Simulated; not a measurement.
The system is BW.

```xyz
4
Lattice="1.5809 -4.2411 0.0000 1.5809 4.2411 0.0000 0.0000 0.0000 3.0951" Properties=species:S:1:pos:R:3 pbc="T T T"
W     1.5809    3.0145    0.7738
W     1.5809   -3.0145    2.3213
B     1.5809    0.5176    0.7738
B     1.5809   -0.5176    2.3213
```

The cell comes from a database or a generator and needn't be the stable form of this composition.

Base run:

| Property | Result |
| --- | --- |
| Program | unnamed code |
| Functional | LDA |
| Potentials or basis | built-in PAW |
| Cutoff | 420 eV (not typed: the program's choice for these potentials) |
| k mesh | 9 × 9 × 9 |
| Occupations | fermi-dirac, width 0.05 eV |
| Spin | no spin polarisation |

Its results: band gap on the k mesh none (metal or under the smearing width); pressure -10.0 GPa; largest force 0.029 eV/Å.

**Question.** The run is repeated on the same cell with these changes: functional from LDA to r2SCAN; cutoff from 420 eV (not typed: the program's choice for these potentials) to 500 eV (not typed: the program's choice for these potentials). What comes out?

**Answer.** Band gap on the k mesh none (metal or under the smearing width); pressure -1.1 GPa; largest force 0.025 eV/Å.

Caveats: spin-orbit coupling is left out, which moves the levels of the heavy elements; the PAW data sets come from PBE, with cores solved anew for the run's functional, which leaves a small shift of forces and pressure.

Wall-clock times with 4 atoms in the input: LDA band structure, 5.9 s; r2SCAN band structure, 10 s. They ran on 2 threads of AMD EPYC 7R13 (Zen 3). Launch command: `dft run input.yaml --threads 2 --pin off --max-ram 5632MiB --backend cpu --events-out ev --progress --plain --runs-dir out`. The times give a sense of scale, and aren't a controlled comparison. The hosts were shared, so the times are rough. The program was a development build.
